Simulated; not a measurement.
**RbCl: Rb jump into a vacancy**

Theory: DFT PBEsol, scalar-relativistic, plane waves, PAW. Cutoff 420 eV, Γ-centred 4×4×2 k-points, Gaussian smearing of 0.05 eV. No spin polarisation.

The perfect supercell:

```cif
data_structure
_symmetry_space_group_name_H-M 'P 1'
_symmetry_Int_Tables_number 1
_cell_length_a 9.5159
_cell_length_b 9.5159
_cell_length_c 9.5159
_cell_angle_alpha 80.406
_cell_angle_beta 70.529
_cell_angle_gamma 60.000
_cell_volume 703.57
loop_
_atom_site_label
_atom_site_type_symbol
_atom_site_fract_x
_atom_site_fract_y
_atom_site_fract_z
_atom_site_occupancy
Rb1 Rb 0.08333 0.33333 0.75000 1
Rb2 Rb 0.75000 0.00000 0.75000 1
Rb3 Rb 0.50000 0.00000 0.50000 1
Rb4 Rb 0.25000 0.00000 0.25000 1
Rb5 Rb 0.00000 0.00000 0.00000 1
Rb6 Rb 0.41667 0.66667 0.75000 1
Rb7 Rb 0.16667 0.66667 0.50000 1
Rb8 Rb 0.83333 0.33333 0.50000 1
Rb9 Rb 0.58333 0.33333 0.25000 1
Rb10 Rb 0.33333 0.33333 0.00000 1
Rb11 Rb 0.91667 0.66667 0.25000 1
Rb12 Rb 0.66667 0.66667 0.00000 1
Cl1 Cl 0.20833 0.33333 0.37500 1
Cl2 Cl 0.87500 0.00000 0.37500 1
Cl3 Cl 0.62500 0.00000 0.12500 1
Cl4 Cl 0.37500 0.00000 0.87500 1
Cl5 Cl 0.12500 0.00000 0.62500 1
Cl6 Cl 0.54167 0.66667 0.37500 1
Cl7 Cl 0.29167 0.66667 0.12500 1
Cl8 Cl 0.95833 0.33333 0.12500 1
Cl9 Cl 0.70833 0.33333 0.87500 1
Cl10 Cl 0.45833 0.33333 0.62500 1
Cl11 Cl 0.04167 0.66667 0.87500 1
Cl12 Cl 0.79167 0.66667 0.62500 1
```

Atom 1 (Rb) is removed, leaving a vacancy without charge, and atom 3 jumps 3.88 Å into it. The vacancy and the half-way point are each relaxed at fixed cell, keeping their symmetry. The supercell is small. The vacancy cell reads metallic on the mesh, and any unpaired electron is treated without spin.

Problem. How high does the half-way point lie?

Solution. 0.35 eV above the relaxed vacancy, with the jumping atom 0.00 Å off the straight line, where the cell's symmetry pins it, so a bent path, which could be lower, wasn't tried. This is the barrier if that point is a first-order saddle, which wasn't checked.

Cost: 2 runs of about 35 core-minutes in all, on Arm Neoverse N1 (shared hosts).